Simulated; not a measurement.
SrCu2As2:

```
Sr As Cu
1.0
    -2.09277    2.09277    5.41093
     2.09277   -2.09277    5.41093
     2.09277    2.09277   -5.41093
Sr As Cu
1 2 2
Direct
  0.00000 0.00000 0.00000
  0.37027 0.37027 0.00000
  0.62973 0.62973 0.00000
  0.75000 0.25000 0.50000
  0.25000 0.75000 0.50000
```

The cell is a database's computed one.

| Item | Value |
| --- | --- |
| Program | unnamed code |
| Task | relaxation of cell and atoms |
| Functional | PBEsol |
| Dispersion | D3(BJ) |
| Potentials or basis | built-in PAW |
| Cutoff | 420 eV (not typed: the program's choice for these potentials) |
| k mesh | 9 × 9 × 9 |
| Occupations | fermi-dirac, width 0.05 eV |
| Spin | no spin polarisation |

At the start: volume 18.96 Å³/atom.

Task: How do energy, volume and symmetry change on relaxing?

Result: It ends after 5 steps and the volume is 17.51 Å³/atom (-7.6 %); space group I4/mmm (No. 139, to 0.05 Å).

The path:
```csv
step,energy change (eV),largest force (eV/Å),volume (Å³)
1,0.0000,0.0130,94.79
2,-0.1324,0.3724,86.98
3,-0.1440,0.0742,87.87
4,-0.1449,0.0015,87.54
5,-0.1429,0.0015,87.54
```

Final structure:
```
Sr As Cu
1.0
    -2.03722    2.03722    5.27334
     2.03722   -2.03722    5.27334
     2.03722    2.03722   -5.27334
Sr As Cu
1 2 2
Cartesian
  0.0000 0.0000 0.0000
  0.0000 0.0000 3.9357
  0.0000 0.0000 6.6109
  0.0000 2.0372 2.6367
  2.0372 0.0000 2.6367
```

Caveat: the plane-wave basis is chosen anew once the cell has moved, so the energies of steps on either side of that aren't comparable; the PAW data sets come from PBE, with cores solved anew for the run's functional, which leaves a small shift of forces and pressure.

Time and hardware: the PBEsol+D3(BJ) cell relaxation behind this (5 atoms in its input) needed 38 s of wall time on 2 threads of Intel Xeon Platinum 8175M (Skylake/Cascade Lake), with a peak memory of 0.61 GiB. Launch command: `dft run input.yaml --threads 2 --pin off --max-ram 5632MiB --backend cpu --events-out ev --progress --plain --runs-dir out`. The host was shared with other jobs. The program was a development build.
